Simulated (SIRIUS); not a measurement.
# YSb (Fm-3m) in SIRIUS: convergence with density cutoff

Aim: find how far density cutoff must go before the results for YSb settle, at PBE. This setting moves, with any that are tied to it; all else stays.

Program: SIRIUS 7.10.0. These are calculated values, not measurements. Logs are shortened: lines on timing, memory, paths and dates and some standing lists are left out, and cuts for length are marked. The log counts tension as positive stress, the text compression.

## 1. The structure

Symmetry: Fm-3m, No. 225, cubic system. Conventional cell: a = 6.190 Å, b = 6.190 Å, c = 6.190 Å, α = 90.00°, β = 90.00°, γ = 90.00°. Sb (site symmetry m-3m) is surrounded by 6 Y at 3.10 Å. Y (site symmetry m-3m) is surrounded by 6 Sb at 3.10 Å.

## 2. With density cutoff 2666.7 eV

File sirius.json:

```json
{
  "control": {
    "processing_unit": "cpu",
    "verbosity": 2,
    "num_bands_to_print": 21,
    "print_forces": true,
    "print_stress": true
  },
  "parameters": {
    "electronic_structure_method": "pseudopotential",
    "xc_functionals": ["XC_GGA_X_PBE", "XC_GGA_C_PBE"],
    "gk_cutoff": 6.4,
    "pw_cutoff": 14.0,
    "ngridk": [8, 8, 8],
    "shiftk": [0, 0, 0],
    "smearing": "methfessel_paxton",
    "smearing_width": 0.0018374661,
    "num_bands": 21,
    "num_mag_dims": 0,
    "num_dft_iter": 100,
    "energy_tol": 1e-08,
    "density_tol": 1e-06
  },
  "iterative_solver": {
    "type": "davidson",
    "min_tolerance": 1e-10
  },
  "mixer": {
    "type": "anderson",
    "beta": 0.7,
    "max_history": 8
  },
  "settings": {
    "tol_ne": 1e-10
  },
  "unit_cell": {
    "lattice_vectors": [
      [0.0, 5.848702355717, 5.848702355717],
      [5.848702355717, 0.0, 5.848702355717],
      [5.848702355717, 5.848702355717, 0.0]
    ],
    "atom_coordinate_units": "lattice",
    "atom_types": ["Sb", "Y"],
    "atom_files": {
      "Y": "Y.json",
      "Sb": "Sb.json"
    },
    "atoms": {
      "Sb": [
        [0.0, 0.0, 0.0]
      ],
      "Y": [
        [0.5, 0.5, 0.5]
      ]
    }
  }
}
```

Potentials or basis: JTH 2.0 PBE (PAW).

Command:

```
$ upf_to_json Y.GGA_PBE-JTH.UPF
$ upf_to_json Sb.GGA_PBE-JTH.UPF
$ OMP_NUM_THREADS=1 sirius.scf --input=sirius.json --output=out.json --task=0
```

The program printed:

```text
[info] SIRIUS version : 7.10.0
[info] number of MPI ranks           : 1
[info] MPI grid                      : 1 1
[info] maximum number of OMP threads : 1
[fft] FFT context for density and potential
[fft] =====================================
[fft]   comm size                             : 1
[fft]   plane wave cutoff                     : 14
[fft]   grid size                             : 40 40 40   total : 64000
[fft]   grid limits                           : -19 20   -19 20   -19 20
[fft]   number of G-vectors within the cutoff : 9250
[fft]   local number of G-vectors             : 9250
[fft]   number of G-shells                    : 525
[fft] FFT context for coarse grid
[fft] =====================================
[fft]   comm size                             : 1
[fft]   plane wave cutoff                     : 12.8
[fft]   grid size                             : 36 36 36   total : 46656
[fft]   grid limits                           : -17 18   -17 18   -17 18
[fft]   number of G-vectors within the cutoff : 7082
[fft]   local number of G-vectors             : 7082
[fft]   number of G-shells                    : 412
[unit cell] lattice vectors
[unit cell]   a1 :       0.0000000000      5.8487023557      5.8487023557
[unit cell]   a2 :       5.8487023557      0.0000000000      5.8487023557
[unit cell]   a3 :       5.8487023557      5.8487023557      0.0000000000
[unit cell] reciprocal lattice vectors
[unit cell]   b1 :      -0.5371435342      0.5371435342      0.5371435342
[unit cell]   b2 :       0.5371435342     -0.5371435342      0.5371435342
[unit cell]   b3 :       0.5371435342      0.5371435342     -0.5371435342
[unit cell] unit cell volume :       400.13685731 [a.u.^3]
[unit cell] 1/sqrt(omega)    :         0.04999145
[unit cell] MT volume        :         0.00000000 ( 0.00%)
[unit cell] IT volume        :       400.13685731 (100.00%)
[unit cell] number of atom types : 2
[unit cell] type id : 0 symbol : Sb mt_radius :  14.964405 num_atoms : 1
[unit cell] type id : 1 symbol :  Y mt_radius :  14.863943 num_atoms : 1
[unit cell] total number of atoms : 2
[unit cell] number of symmetry classes : 2
[unit cell] number of PAW atoms : 2
[unit cell] PAW atoms : 0 1
[unit cell] atom id  type id  class id             position                      vector_field
[unit cell] ------------------------------------------------------------------------------------------
[unit cell]      0        0        0      0.00000   0.00000   0.00000      0.00000   0.00000   0.00000
[unit cell]      1        1        1      0.50000   0.50000   0.50000      0.00000   0.00000   0.00000
[unit cell] atom id         position (Cartesian, a.u.)
[unit cell] ---------------------------------------------
[unit cell]      0       0.000000    0.000000    0.000000
[unit cell]      1       5.848702    5.848702    5.848702
[unit cell] class id : 0 atom id : 0
[unit cell] class id : 1 atom id : 1
[unit cell] minimum bond length:     5.848702
[unit cell] total number of pseudo wave-functions: 36
[sym] space group number   : 225
[sym] international symbol : Fm-3m
[sym] Hall symbol          : -F 4 2 3
[sym] space group transformation matrix :
[sym]   0.0000  0.5000  0.5000
[sym]   0.5000  0.0000  0.5000
[sym]   0.5000  0.5000  0.0000
[sym] space group origin shift :
[sym]   0.0000  0.0000  0.0000
[sym] number of space group operations  : 48
[... 457 lines left out ...]
[diagonalize] ik:   26   -1.202719   -0.655210   -0.655033   -0.653777   -0.653772   -0.653671   -0.468779   -0.468301   -0.466766    0.062009    0.257645    0.289095    0.310230    0.455897    0.459474    0.492422    0.503979    0.542133    0.609285    0.668439    0.677777
[diagonalize] ik:   27   -1.202707   -0.655058   -0.654955   -0.653870   -0.653680   -0.653637   -0.469155   -0.467918   -0.467517    0.057848    0.271505    0.311391    0.314572    0.404999    0.473364    0.495085    0.504270    0.510377    0.570053    0.706145    0.707803
[diagonalize] ik:   28   -1.202705   -0.655164   -0.654955   -0.653778   -0.653778   -0.653637   -0.468527   -0.468527   -0.467362    0.061856    0.285246    0.285246    0.291686    0.459439    0.459439    0.475360    0.504325    0.519590    0.655004    0.674053    0.685620
[find_efermi_generic] Newton iteration converged after 19 steps
[find] Charges and magnetic moments
[find] --------------------------------------------------------------------------------
[find] total charge          : 26.000000
[find] Energy
[find] --------------------------------------------------------------------------------
[find] valence_eval_sum               :      -9.85421911
[find] <rho|V^{XC}>                   :     -19.17191618
[find] <rho|E^{XC}>                   :     -17.37976417
[find] <mag|B^{XC}>                   :       0.00000000
[find] <rho|V^{H}>                    :      62.74478771
[find] one-electron contribution      :     -47.57032573 (Ha),     -95.14065147 (Ry)
[find] hartree contribution           :      31.37239385
[find] xc contribution                :     -17.37976417
[find] ewald contribution             :     -83.17973848
[find] PAW contribution               :    -262.54691819
[find] smearing (-TS)                 :      -0.00776728
[find] SCF correction                 :       0.00000025
[find] Total energy                   :    -379.30435247 (Ha),    -758.60870495 (Ry)
[find] Free energy (E-TS)             :    -379.31211975 (Ha),    -758.62423950 (Ry)
[find] band gap (eV)                  :       0.00000000
[find] Efermi                         :       0.37262285
[find] iteration : 26, RMS : 1.817503271918e-07, energy difference : -5.002220859751e-12
[find] Hartree energy of density residual : 9.349928009912e-15
[find] bands are converged : true
[find] iterative solver converged : true
[find] converged after 27 SCF iterations!
[find] Charges and magnetic moments
[find] --------------------------------------------------------------------------------
[find] total charge          : 26.000000
[find] Energy
[find] --------------------------------------------------------------------------------
[find] valence_eval_sum               :      -9.85421911
[find] <rho|V^{XC}>                   :     -19.17191618
[find] <rho|E^{XC}>                   :     -17.37976417
[find] <mag|B^{XC}>                   :       0.00000000
[find] <rho|V^{H}>                    :      62.74478771
[find] one-electron contribution      :     -47.57032573 (Ha),     -95.14065147 (Ry)
[find] hartree contribution           :      31.37239385
[find] xc contribution                :     -17.37976417
[find] ewald contribution             :     -83.17973848
[find] PAW contribution               :    -262.54691819
[find] smearing (-TS)                 :      -0.00776728
[find] SCF correction                 :       0.00000025
[find] Total energy                   :    -379.30435247 (Ha),    -758.60870495 (Ry)
[find] Free energy (E-TS)             :    -379.31211975 (Ha),    -758.62423950 (Ry)
[find] band gap (eV)                  :       0.00000000
[find] Efermi                         :       0.37262285
[ground_state] === stress tensor components [kbar] ===
[ground_state] === stress_kin ===
[ground_state] -7331.550157   -0.000000    0.000000
[ground_state]    -0.000000-7331.550157    0.000000
[ground_state]     0.000000    0.000000-7331.550157
[ground_state] === stress_har ===
[ground_state] -7689.099000   -0.000000    0.000000
[ground_state]    -0.000000-7689.099000    0.000000
[ground_state]     0.000000    0.000000-7689.099000
[ground_state] === stress_ewald ===
[ground_state] 20386.625484    0.000000    0.000000
[ground_state]     0.00000020386.625484   -0.000000
[ground_state]     0.000000   -0.00000020386.625484
[ground_state] === stress_vloc ===
[ground_state]  1416.847179    0.000000   -0.000000
[ground_state]     0.000000 1416.847179   -0.000000
[ground_state]    -0.000000   -0.000000 1416.847179
[ground_state] === stress_xc ===
[ground_state]  1449.412555    0.000000   -0.000000
[ground_state]     0.000000 1449.412555   -0.000000
[ground_state]    -0.000000   -0.000000 1449.412555
[ground_state] === stress_core ===
[ground_state]  2191.597501    0.000000    0.000000
[ground_state]     0.000000 2191.597501   -0.000000
[ground_state]     0.000000   -0.000000 2191.597501
[ground_state] === stress_nonloc ===
[ground_state] -6337.885467   -0.000000    0.000000
[ground_state]    -0.000000-6337.885467    0.000000
[ground_state]     0.000000    0.000000-6337.885467
[ground_state] === stress_us ===
[ground_state] -4089.870102   -0.000000   -0.000000
[ground_state]    -0.000000-4089.870102    0.000000
[ground_state]    -0.000000    0.000000-4089.870102
[ground_state] === stress_us_nl ===
[ground_state] -10427.755569   -0.000000    0.000000
[ground_state]    -0.000000-10427.755569    0.000000
[ground_state]     0.000000    0.000000-10427.755569
[ground_state] === stress_total ===
[ground_state]    -3.922007   -0.000000    0.000000
[ground_state]    -0.000000   -3.922007    0.000000
[ground_state]     0.000000    0.000000   -3.922007
[ground_state] ==== total Forces in Ha/bohr =====
[ground_state] atom:    0, force:       0.0000000      0.0000000      0.0000000
[ground_state] atom:    1, force:       0.0000000      0.0000000      0.0000000
[ground_state] ==== ultrasoft contribution from Qij =====
[ground_state] atom:    0, force:       0.0000000      0.0000000      0.0000000
[ground_state] atom:    1, force:       0.0000000      0.0000000      0.0000000
[ground_state] ==== non-local contribution from Beta-projector =====
[ground_state] atom:    0, force:       0.0000000      0.0000000      0.0000000
[ground_state] atom:    1, force:       0.0000000      0.0000000      0.0000000
[ground_state] ==== contribution from local potential =====
[ground_state] atom:    0, force:       0.0000000      0.0000000      0.0000000
[ground_state] atom:    1, force:       0.0000000      0.0000000      0.0000000
[ground_state] ==== contribution from core density =====
[ground_state] atom:    0, force:       0.0000000      0.0000000      0.0000000
[ground_state] atom:    1, force:       0.0000000      0.0000000      0.0000000
[ground_state] ==== Ewald forces from ions =====
[ground_state] atom:    0, force:       0.0000000      0.0000000      0.0000000
[ground_state] atom:    1, force:       0.0000000      0.0000000      0.0000000
[~DFT_ground_state] local op. applied: 46234
[~DFT_ground_state] evp. work count: 10081.5
[~DFT_ground_state] number of iterative solver steps: 2857
```

Wall time 84 s (1 thread of Arm Neoverse V1, shared host); peak memory 0.35 GiB.

What came out:

- Pressure: 0.4 GPa
- Band gap on the k mesh: none (metal or under the smearing width)

## 3. With density cutoff 3483.1 eV

sirius.json, as its differences from that of step 2:

```diff
@@ -12,3 +12,3 @@
     "gk_cutoff": 6.4,
-    "pw_cutoff": 14.0,
+    "pw_cutoff": 16.0,
     "ngridk": [8, 8, 8],
```

Potentials or basis: JTH 2.0 PBE (PAW).

Command:

```
$ upf_to_json Y.GGA_PBE-JTH.UPF
$ upf_to_json Sb.GGA_PBE-JTH.UPF
$ OMP_NUM_THREADS=1 sirius.scf --input=sirius.json --output=out.json --task=0
```

It took 96 s on 1 thread of Arm Neoverse V1, shared host; peak memory 0.4 GiB.

Results:

```yaml
Pressure: 0.4 GPa
Band_gap_on_the_k_mesh: none (metal or under the smearing width)
```

## 4. With density cutoff 4408.2 eV

sirius.json, as its differences from that of step 3:

```diff
@@ -12,3 +12,3 @@
     "gk_cutoff": 6.4,
-    "pw_cutoff": 16.0,
+    "pw_cutoff": 18.0,
     "ngridk": [8, 8, 8],
@@ -37,6 +37,7 @@
     "lattice_vectors": [
-      [0.0, 5.848702355717, 5.848702355717],
-      [5.848702355717, 0.0, 5.848702355717],
-      [5.848702355717, 5.848702355717, 0.0]
+      [0.0, 0.707106781187, 0.707106781187],
+      [0.707106781187, 0.0, 0.707106781187],
+      [0.707106781187, 0.707106781187, 0.0]
     ],
+    "lattice_vectors_scale": 8.2713141937,
     "atom_coordinate_units": "lattice",
```

Command:

```
$ upf_to_json Y.GGA_PBE-JTH.UPF
$ upf_to_json Sb.GGA_PBE-JTH.UPF
$ OMP_NUM_THREADS=1 sirius.scf --input=sirius.json --output=out.json --task=0
```

Run time: 86 s. Hardware: 1 thread of Arm Neoverse V1, shared host; peak memory 0.46 GiB.

Results (log left out):

```
Pressure               : 0.3 GPa
Band gap on the k mesh : none (metal or under the smearing width)
```

## 5. With density cutoff 5442.3 eV

sirius.json, as its differences from that of step 4:

```diff
@@ -12,3 +12,3 @@
     "gk_cutoff": 6.4,
-    "pw_cutoff": 18.0,
+    "pw_cutoff": 20.0,
     "ngridk": [8, 8, 8],
@@ -37,7 +37,6 @@
     "lattice_vectors": [
-      [0.0, 0.707106781187, 0.707106781187],
-      [0.707106781187, 0.0, 0.707106781187],
-      [0.707106781187, 0.707106781187, 0.0]
+      [0.0, 5.848702355717, 5.848702355717],
+      [5.848702355717, 0.0, 5.848702355717],
+      [5.848702355717, 5.848702355717, 0.0]
     ],
-    "lattice_vectors_scale": 8.2713141937,
     "atom_coordinate_units": "lattice",
```

Command:

```
$ upf_to_json Y.GGA_PBE-JTH.UPF
$ upf_to_json Sb.GGA_PBE-JTH.UPF
$ OMP_NUM_THREADS=1 sirius.scf --input=sirius.json --output=out.json --task=0
```

Run time: 95 s. Hardware: 1 thread of Arm Neoverse V1, shared host; peak memory 0.55 GiB.

Results (log left out):

- Pressure: 0.3 GPa
- Band gap on the k mesh: none (metal or under the smearing width)

## 6. With density cutoff 7197.4 eV

sirius.json, as its differences from that of step 5:

```diff
@@ -12,3 +12,3 @@
     "gk_cutoff": 6.4,
-    "pw_cutoff": 20.0,
+    "pw_cutoff": 23.0,
     "ngridk": [8, 8, 8],
```

Potentials or basis: JTH 2.0 PBE (PAW).

Command:

```
$ upf_to_json Y.GGA_PBE-JTH.UPF
$ upf_to_json Sb.GGA_PBE-JTH.UPF
$ OMP_NUM_THREADS=1 sirius.scf --input=sirius.json --output=out.json --task=0
```

It took 98 s on 1 thread of Arm Neoverse V1, shared host; peak memory 0.68 GiB.

Results (log left out):

| Item | Value |
| --- | --- |
| Pressure | 0.3 GPa |
| Band gap on the k mesh | none (metal or under the smearing width) |

## 7. With density cutoff 9197.4 eV

sirius.json, as its differences from that of step 6:

```diff
@@ -12,3 +12,3 @@
     "gk_cutoff": 6.4,
-    "pw_cutoff": 23.0,
+    "pw_cutoff": 26.0,
     "ngridk": [8, 8, 8],
```

Command:

```
$ upf_to_json Y.GGA_PBE-JTH.UPF
$ upf_to_json Sb.GGA_PBE-JTH.UPF
$ OMP_NUM_THREADS=1 sirius.scf --input=sirius.json --output=out.json --task=0
```

It took 1.8 min on 1 thread of Arm Neoverse V1, shared host; peak memory 0.87 GiB.

It converged, with:

- Pressure: 0.3 GPa
- Band gap on the k mesh: none (metal or under the smearing width)

## 8. With density cutoff 12245.1 eV

sirius.json, as its differences from that of step 7:

```diff
@@ -12,3 +12,3 @@
     "gk_cutoff": 6.4,
-    "pw_cutoff": 26.0,
+    "pw_cutoff": 30.0,
     "ngridk": [8, 8, 8],
```

Command:

```
$ upf_to_json Y.GGA_PBE-JTH.UPF
$ upf_to_json Sb.GGA_PBE-JTH.UPF
$ OMP_NUM_THREADS=1 sirius.scf --input=sirius.json --output=out.json --task=0
```

Wall time 1.9 min (1 thread of Arm Neoverse V1, shared host); peak memory 1.2 GiB.

Results (log left out):

| Item | Value |
| --- | --- |
| Pressure | 0.3 GPa |
| Band gap on the k mesh | none (metal or under the smearing width) |

## 9. Result

```
density cutoff  pressure (GPa)  SCF cycles  CPU time (s)  peak memory (GiB)
     2666.7 eV            0.39          27            84               0.35
     3483.1 eV            0.37          32            96                0.4
     4408.2 eV            0.32          27            86               0.46
     5442.3 eV            0.34          32            95               0.55
     7197.4 eV            0.34          32            98               0.68
     9197.4 eV            0.33          32           110               0.87
    12245.1 eV            0.34          28           110                1.2
```

Against the tightest run, the pressure stays within 0.1 GPa from 2666.7 eV on. The tightest run that finished is the yardstick and may itself not be fully converged.
